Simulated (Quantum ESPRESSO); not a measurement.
A calculation with Quantum ESPRESSO 7.5 of SnS (ASE script, Cartesian positions):

File run.py:

```python
import numpy as np
from ase.calculators.espresso import Espresso, EspressoProfile
from ase.io import read

atoms = read('SnS.xyz')

input_data = {
    'control': {'calculation': 'scf', 'prefix': 'pwscf', 'outdir': './tmp', 'tprnfor': True, 'tstress': True, 'disk_io': 'nowf'},
    'system': {'ecutwfc': 60.0, 'ecutrho': 480.0, 'nbnd': 16, 'occupations': 'smearing', 'smearing': 'fd', 'degauss': 0.00367493},
    'electrons': {'conv_thr': 4e-10, 'electron_maxstep': 120, 'mixing_beta': 0.5},
}
pseudopotentials = {'S': 's_pbe_v1.4.uspp.F.UPF', 'Sn': 'Sn_pbe_v1.uspp.F.UPF'}
profile = EspressoProfile(command='pw.x', pseudo_dir='pseudo')
atoms.calc = Espresso(profile=profile, input_data=input_data, pseudopotentials=pseudopotentials, kpts=(8, 8, 8), koffset=(0, 0, 0))

print(f'energy {atoms.get_potential_energy():.8f} eV')
print('forces (eV/A)')
print(np.round(atoms.get_forces(), 6))
print('stress (eV/A^3, Voigt)')
print(np.round(atoms.get_stress(), 8))
print(f'Fermi level {atoms.calc.get_fermi_level():.4f} eV')
```

File SnS.xyz:

```xyz
2
Lattice="0.0000000000 2.9000000000 2.9000000000 2.9000000000 0.0000000000 2.9000000000 2.9000000000 2.9000000000 0.0000000000" Properties=species:S:1:pos:R:3 pbc="T T T"
Sn     2.9000000000      2.9000000000      2.9000000000
S      0.0000000000      0.0000000000      0.0000000000
```

Potentials or basis: SSSP 1.3 efficiency PBE.

Launch:

```sh
$ OMP_NUM_THREADS=1 python run.py
```

Measurements of this composition are mostly on another form, of space group No. 62.

Problem. Write the same calculation in another form: native input, structure typed inline.

Solution. As run:

pw.in

```
&CONTROL
  calculation = 'scf'
  prefix = 'pwscf'
  outdir = './tmp'
  pseudo_dir = './pseudo'
  tprnfor = .true.
  tstress = .true.
  disk_io = 'low'
/
&SYSTEM
  ibrav = 0
  nat = 2
  ntyp = 2
  ecutwfc = 60
  ecutrho = 480
  nbnd = 16
  occupations = 'smearing'
  smearing = 'fd'
  degauss = 0.00367493
/
&ELECTRONS
  conv_thr = 4d-10
  electron_maxstep = 120
  mixing_beta = 0.5
/
ATOMIC_SPECIES
Sn   118.7100 Sn_pbe_v1.uspp.F.UPF
S     32.0600 s_pbe_v1.4.uspp.F.UPF
CELL_PARAMETERS angstrom
   0.0000000000    2.9000000000    2.9000000000
   2.9000000000    0.0000000000    2.9000000000
   2.9000000000    2.9000000000    0.0000000000
ATOMIC_POSITIONS crystal
Sn     0.5000000000    0.5000000000    0.5000000000
S      0.0000000000    0.0000000000    0.0000000000
K_POINTS automatic
8 8 8 0 0 0
```

Contents of pp_density.in:

```
&INPUTPP
  prefix = 'pwscf'
  outdir = './tmp'
  filplot = 'density.dat'
  plot_num = 0
/
&PLOT
  nfile = 1
  filepp(1) = 'density.dat'
  iflag = 3
  output_format = 6
  fileout = 'density.cube'
/
```

The input pp_potential.in:

```
&INPUTPP
  prefix = 'pwscf'
  outdir = './tmp'
  filplot = 'potential.dat'
  plot_num = 11
/
&PLOT
  nfile = 1
  filepp(1) = 'potential.dat'
  iflag = 3
  output_format = 6
  fileout = 'potential.cube'
/
```

Potentials or basis: SSSP 1.3 efficiency PBE.

Launch:

```bash
$ OMP_NUM_THREADS=1 pw.x -in pw.in > pw.out
$ OMP_NUM_THREADS=1 pp.x -in pp_density.in > pp_density.out
$ OMP_NUM_THREADS=1 pp.x -in pp_potential.in > pp_potential.out
```

Both were run:

|  | ASE script, Cartesian positions | native input, structure typed inline |
| --- | --- | --- |
| Pressure | 1.3 GPa | 1.3 GPa |
| Band gap on the k mesh | 0.63 eV, direct | 0.63 eV, direct |

Keys that steer only the numerical path or the files written may differ.

Caveat: spin-orbit coupling is left out, which moves the levels of the heavy elements.

Cost: of two timed runs behind this (PBE single point; inputs of 2 atoms), the shorter took 30 s of wall time and the longer 31 s, on one thread of Intel Xeon Platinum 8488C (Sapphire Rapids). The hosts were shared with other jobs, which can slow a run.
